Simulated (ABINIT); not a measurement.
Crystal: YN.

```
CELL_PARAMETERS angstrom
0.00000 2.43850 2.43850
2.43850 0.00000 2.43850
2.43850 2.43850 0.00000
ATOMIC_POSITIONS crystal
Y 0.00000 0.00000 0.00000
N 0.50000 0.50000 0.50000
```

Base run:

```yaml
Program: ABINIT 10.8.3 (patched build)
Functional: PBE0
Potentials_or_basis: PseudoDojo NC SR PBE v0.4.1 standard
Cutoff: 952 eV
k_mesh: 6 × 6 × 6
Occupations: fixed
Spin: no spin polarisation
```

Its results: band gap on the k mesh 1.74 eV, indirect (least direct gap 2.20 eV); pressure 0.2 GPa.

Q: The run is repeated on the same cell with these changes: functional from PBE0 to PBE. What comes out?

A: Band gap on the k mesh 0.16 eV, indirect (least direct gap 0.55 eV); pressure 2.6 GPa.

PBE0 gives the wider gap, since exact exchange removes part of the self-interaction.

Caveats: the potentials were made for another functional, which shifts forces and pressure (some runs).

A k mesh can miss the band edges.

Wall times with 2 atoms in the input: PBE single point, 3 s; PBE0 single point, 25 min. They ran on 8 MPI ranks of Arm Neoverse V2. The times give a sense of scale, and aren't a controlled comparison. The hosts were shared with other jobs, which can slow a run.
